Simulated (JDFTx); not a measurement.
## K2Se under changes of volume

One of the cells (37.690 Å³/atom); the others are scaled copies at fixed shape and fractional positions:

```
Se K
1.0
     0.00000    3.83800    3.83800
     3.83800    0.00000    3.83800
     3.83800    3.83800    0.00000
Se K
1 2
Cartesian
  0.0000 0.0000 0.0000
  5.7570 5.7570 5.7570
  1.9190 1.9190 1.9190
```

- Program: JDFTx 1.7.0 (patched build)
- Functional: PBEsol
- Potentials or basis: PseudoDojo-SR-PBEsol-0.4.1-standard with smoothed tails
- Cutoff: 1170 eV
- Density cutoff: 9361 eV
- k mesh: 6 × 6 × 6
- Occupations: fermi-dirac, width 0.05 eV
- Spin: no spin polarisation

```tsv
volume (Å³/atom)	energy over the lowest point (meV/atom)	pressure (GPa)	gap on the mesh (eV)
35.428	?	?	?
36.182	0.38	0.3	2.14
36.936	0.00	-0.1	2.10
37.690	1.25	-0.4	2.06
38.444	3.97	-0.7	2.02
39.197	7.99	-1.0	1.98
39.951	13.17	-1.2	1.94
```

Question: What does the run at 35.428 Å³/atom give?

Answer: Energy over the lowest point 2.58 meV/atom; pressure 0.7 GPa; gap on the mesh 2.19 eV.

Worked out: A Birch-Murnaghan fit of order 3 (a polynomial in V^(-2/3)) to the other rows has its minimum at 36.72 Å³/atom with B0 = V·E''(V) = 17.5 GPa and B' = 4.6. It gives 2.60 meV/atom at 35.428 Å³/atom, against the run's 2.58, and -dE/dV = 0.7 GPa, against 0.7. A straight line through the other rows of the gap, of slope -2.02 eV per unit of ln V, extrapolates to 2.18 eV, against the run's 2.19.

Energies are extrapolated to zero smearing.

A mesh can miss the band edges. Spin-orbit coupling on Se is left out.

Time and hardware: 7 timed runs behind this (PBEsol equation of state; inputs of 3 atoms) took 2.1 to 2.8 min of wall time each (median 2.5 min), on one thread of Intel Xeon 6975P-C (Granite Rapids). Launch command: `jdftx -c 1 -i K2Se.in -o K2Se.out`. The hosts were shared, so the times are rough.
